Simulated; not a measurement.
Method: DFT PBE, scalar-relativistic, plane waves, PAW. Settings: cutoff 420 eV, Γ-centred meshes spaced at most about 0.3 Å⁻¹ (2π included), Gaussian smearing. No spin polarisation.

Temperature and zero-point effects are left out.

Two forms of SnSe were relaxed alike.

A.

```yaml
crystal:
  lattice:
    - [6.16265, 0.00000, 0.00000]
    - [3.05001, 6.45458, 0.00000]
    - [3.05429, -0.04102, 6.46899]
  atoms:
    - { symbol: Sn, position: [0.31354, 0.77443, 0.63429] }
    - { symbol: Sn, position: [0.71893, 0.22551, 0.36571] }
    - { symbol: Sn, position: [0.08499, 0.63382, 0.22759] }
    - { symbol: Sn, position: [0.94678, 0.36616, 0.77234] }
    - { symbol: Se, position: [0.55224, 0.63263, 0.23034] }
    - { symbol: Se, position: [0.41580, 0.36743, 0.76975] }
    - { symbol: Se, position: [0.78268, 0.77083, 0.63546] }
    - { symbol: Se, position: [0.18504, 0.22919, 0.36452] }
```

B.

```yaml
crystal:
  lattice:
    - [0.00000, 3.03080, 3.03080]
    - [3.03080, 0.00000, 3.03080]
    - [3.03080, 3.03080, 0.00000]
  atoms:
    - { symbol: Sn, position: [0.00000, 0.00000, 0.00000] }
    - { symbol: Se, position: [0.50000, 0.50000, 0.50000] }
```

Question: Which is lower in energy, and by how much?

Answer: B is lower, by 43 meV/atom. A has space group P1 (No. 1), 32.2 Å³/atom and a gap of 1.00 eV on its mesh; B has the rock salt type, space group Fm-3m (No. 225), 27.8 Å³/atom and a gap of 0.49 eV. Counting Se atoms around Sn (those within 1.25 times the shortest such distance or 1.15 times the sum of covalent radii; a plus sign parts nearer from farther groups), A has Sn 3+2 and B has Sn 6. Origin: A, invented, then shaken at random and relaxed again; B, reached from a cell as deposited in COD, among other starts. The lowest form computed isn't among them: it has the GeS type, space group Pnma (No. 62), 28.3 Å³/atom, is reached from a Materials Project cell and lies 5 meV/atom below the best shown.

No dispersion correction is applied, so the spacing and binding between layers, chains or molecules are poorly described (P1), and this can change margins and order among such cells. Kohn–Sham gaps at this level usually fall short of measured ones. Cells relaxed within their symmetry can be saddle points. Some types were kept out of the candidates beforehand, so the set may lack a known form.

The preference for B over A doesn't mean that SnSe favours regular octahedra: the GeS type, also distorted by the Sn(II) lone pair, lies lower still, in line with the known ambient phase. Mixing of Sn 5s and 5p through Se 4p states drives such off-centring, but weakly in a selenide, where the anion p levels lie well above Sn 5s. Rock salt, with its p-bonded octahedral network, therefore stays close in energy. A probably loses because its lone pairs take up space without enough compensating short bonds, as its volume of 32.2 Å³/atom suggests. Its wider gap fits less extended p bonding and narrower bands.

The 0.49 eV gap of B is at odds with the narrow, inverted gap near L known for rock-salt SnSe. The mesh probably misses the band extrema around L, and spin-orbit coupling, which shapes the gap there, is absent. The value therefore supports neither an ordinary semiconductor nor a topological assignment.
